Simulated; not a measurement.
## Sensitivity of the gradients in Tl2S with Se replacing S to the input

This input was run with an electronic-structure code:

```yaml
crystal:
  lattice:
    - [8.1, 0.0, 0.0]
    - [-6.075, 10.5222086559, 0.0]
    - [0.0, 0.0, 12.1266666666]
  atoms:
    - { symbol: Tl, position: [0.1666666666, 0.2222222222, 0.3629] }
    - { symbol: Tl, position: [0.1666666666, 0.2222222222, 0.8629] }
    - { symbol: Tl, position: [0.1666666666, 0.5555555556, 0.3629] }
    - { symbol: Tl, position: [0.1666666666, 0.5555555556, 0.8629] }
    - { symbol: Tl, position: [0.1666666666, 0.8888888889, 0.3629] }
    - { symbol: Tl, position: [0.1666666666, 0.8888888889, 0.8629] }
    - { symbol: Tl, position: [0.6666666666, 0.2222222222, 0.3629] }
    - { symbol: Tl, position: [0.6666666666, 0.2222222222, 0.8629] }
    - { symbol: Tl, position: [0.6666666666, 0.5555555556, 0.3629] }
    - { symbol: Tl, position: [0.6666666666, 0.5555555556, 0.8629] }
    - { symbol: Tl, position: [0.6666666666, 0.8888888889, 0.3629] }
    - { symbol: Tl, position: [0.6666666666, 0.8888888889, 0.8629] }
    - { symbol: Tl, position: [0.3333333334, 0.1111111111, 0.1371] }
    - { symbol: Tl, position: [0.3333333334, 0.1111111111, 0.6371] }
    - { symbol: Tl, position: [0.3333333334, 0.4444444444, 0.1371] }
    - { symbol: Tl, position: [0.3333333334, 0.4444444444, 0.6371] }
    - { symbol: Tl, position: [0.3333333334, 0.7777777778, 0.1371] }
    - { symbol: Tl, position: [0.3333333334, 0.7777777778, 0.6371] }
    - { symbol: Tl, position: [0.8333333334, 0.1111111111, 0.1371] }
    - { symbol: Tl, position: [0.8333333334, 0.1111111111, 0.6371] }
    - { symbol: Tl, position: [0.8333333334, 0.4444444444, 0.1371] }
    - { symbol: Tl, position: [0.8333333334, 0.4444444444, 0.6371] }
    - { symbol: Tl, position: [0.8333333334, 0.7777777778, 0.1371] }
    - { symbol: Tl, position: [0.8333333334, 0.7777777778, 0.6371] }
    - { symbol: Se, position: [0.0, 0.0, 0.0] }
    - { symbol: S, position: [0.0, 0.0, 0.5] }
    - { symbol: S, position: [0.0, 0.3333333333, 0.0] }
    - { symbol: S, position: [0.0, 0.3333333333, 0.5] }
    - { symbol: S, position: [0.0, 0.6666666667, 0.0] }
    - { symbol: S, position: [0.0, 0.6666666667, 0.5] }
    - { symbol: S, position: [0.5, 0.0, 0.0] }
    - { symbol: S, position: [0.5, 0.0, 0.5] }
    - { symbol: S, position: [0.5, 0.3333333333, 0.0] }
    - { symbol: S, position: [0.5, 0.3333333333, 0.5] }
    - { symbol: S, position: [0.5, 0.6666666667, 0.0] }
    - { symbol: S, position: [0.5, 0.6666666667, 0.5] }
kpoints:
  mp_grid: { grid: [1, 1, 1] }
scf:
  occupations: { method: fermi_dirac, width: 0.01 }
hamiltonian:
  xc: revpbe
  pseudopotentials: { kind: paw }
output:
  forces: true
  stress: true
  populations: true
  efg: { quadrupole_moments_barn: { S: -0.0694 }, contact_densities: true }
```

```sh
dft run input.yaml --threads 4 --pin off --max-ram 8192MiB --backend cpu --events-out ev --progress --plain --runs-dir out
```

It converged. Of its output the block on the nuclei alone is shown, without the SCF iterations, energies, forces and stress (one atom of each set, the first 14 sets):

```
--- PAW observables at the nuclei: V_zz in 10²¹ V/m², potentials from the cell's mean, atoms counted from 1 ---
  atom   1  Tl V_zz =   -11.374928   η = 0.4897   by run symmetry: allowed
            electrostatic potential = -17132.270179 V   contact ρ = 15292839.912520 e/Å³
  atom   2  Tl V_zz =    -9.940742   η = 0.9130   by run symmetry: allowed
            electrostatic potential = -17132.229614 V   contact ρ = 15292834.696722 e/Å³
  atom   3  Tl V_zz =   -11.160751   η = 0.5055   by run symmetry: allowed
            electrostatic potential = -17132.273272 V   contact ρ = 15292844.456318 e/Å³
  atom   4  Tl V_zz =   -11.041801   η = 0.5137   by run symmetry: allowed
            electrostatic potential = -17132.262133 V   contact ρ = 15292842.101793 e/Å³
  atom   5  Tl V_zz =   -11.296993   η = 0.5080   by run symmetry: allowed
            electrostatic potential = -17132.274399 V   contact ρ = 15292841.134461 e/Å³
  atom   6  Tl V_zz =   -10.506255   η = 0.4189   by run symmetry: allowed
            electrostatic potential = -17132.223612 V   contact ρ = 15292833.257754 e/Å³
  atom   7  Tl V_zz =   -11.195651   η = 0.4969   by run symmetry: allowed
            electrostatic potential = -17132.272100 V   contact ρ = 15292840.163136 e/Å³
  atom   8  Tl V_zz =   -11.014169   η = 0.5334   by run symmetry: allowed
            electrostatic potential = -17132.274624 V   contact ρ = 15292844.556500 e/Å³
  atom   9  Tl V_zz =   -11.109823   η = 0.5405   by run symmetry: allowed
            electrostatic potential = -17132.265898 V   contact ρ = 15292839.100643 e/Å³
  atom  10  Tl V_zz =   -11.078616   η = 0.5256   by run symmetry: allowed
            electrostatic potential = -17132.269440 V   contact ρ = 15292843.349533 e/Å³
  atom  11  Tl V_zz =   -11.070426   η = 0.5216   by run symmetry: allowed
            electrostatic potential = -17132.265956 V   contact ρ = 15292840.111318 e/Å³
  atom  12  Tl V_zz =   -14.438031   η = 0.4591   by run symmetry: allowed
            electrostatic potential = -17132.227065 V   contact ρ = 15292834.691529 e/Å³
  atom  25  Se V_zz =   -10.490747   η = 0.9364   by run symmetry: allowed
            electrostatic potential = -4712.521745 V   contact ρ = 262999.886439 e/Å³
  atom  26  S  V_zz =    -4.242912   η = 0.8335   by run symmetry: allowed   C_q = +7.1200 MHz
            electrostatic potential = -1636.604479 V   contact ρ = 19783.551148 e/Å³
```

Q: Can these gradients be trusted, and how do they compare with a run on standard settings?

A: Not as converged values. Against the standard input the change is `hamiltonian.xc`: pbe → revpbe; `kpoints.mp_grid.grid`: [3, 2, 2] → [1, 1, 1]. A site carries the number of its first atom; V_zz in 10²¹ V/m².

| site | atom | V_zz standard | η standard | V_zz here | η here |
| --- | --- | --- | --- | --- | --- |
| Tl2 | 2 | -9.88 | 0.35 | -9.94 | 0.91 |
| Tl6 | 6 | -9.88 | 0.35 | -10.51 | 0.42 |
| Tl9 | 9 | -9.46 | 0.02 | -11.11 | 0.54 |
| Tl12 | 12 | -9.86 | 0.35 | -14.44 | 0.46 |
| Se | 25 | -0.51 | 0.09 | -10.49 | 0.94 |
| S26 | 26 | -0.68 | 0.02 | -4.24 | 0.83 |
| S27 | 27 | -0.98 | 0.03 | -4.38 | 0.94 |
| S28 | 28 | -0.92 | 0.07 | -4.34 | 0.89 |
| S31 | 31 | -0.60 | 0.11 | -4.81 | 0.87 |
| S32 | 32 | -0.57 | 0.14 | -4.36 | 0.89 |
| S33 | 33 | -0.96 | 0.04 | -4.35 | 0.87 |
| S34 | 34 | -0.92 | 0.06 | -4.45 | 0.89 |

The largest change of V_zz along a kept axis is on Tl12, from -9.86 to -14.44. The whole tensor moves most on Se, by 10.72 along its most changed direction. In per cent, |V_zz| changes by +1 to +46 on Tl (all sites that start above 2). Where |V_zz| stays above 0.1 and the axes keep their order, η moves most on Tl2, from 0.35 to 0.91. On Tl6 V_xx and V_yy change places (or their axes turn by over 50°), so the two values of η hide a larger change. On S27, S33, S28, S34, S26, S31, S32, Se the largest principal value lies along another axis in the second run, so the two V_zz can't be compared directly. The table leaves out 8 of the 20 sites, with |V_zz| up to 11.38; their tensors move by 9.31 at most along any direction. The statements above cover all sites. The changed run opens a gap. SCF iterations: 10 and 8. In the changed run the k-mesh is coarser than the standard one, so its values aren't converged ones.

On the reference run: The run isn't spin-polarised, and a state with spin may lie lower. The defect repeats with the cell of 36 atoms, so it feels its images: sites between two images don't show the values beside a lone defect, and zeros or small values of η there can come from the images' arrangement. S and Tl carry a gradient in the pure host already, so the values there aren't the defect's effect alone. The defect cell has no gap above 0.1 eV on its mesh, so the values can hang on the smearing and the k-mesh. Spin–orbit coupling is left out, which by the program's warning shifts gradients at and beside heavy atoms such as Tl by some per cent, and by up to a factor of two. The neighbours have not yet relaxed around the defect (largest force 0.50 eV/Å), so a real crystal will differ.

Timing: of two timed runs behind this (inputs of 36 atoms), the shorter needed 13 s of wall time and the longer 47 s, on 4 threads of Intel Xeon Platinum 8375C (Ice Lake). The machines were shared, so the times are rough. The program was a development build.
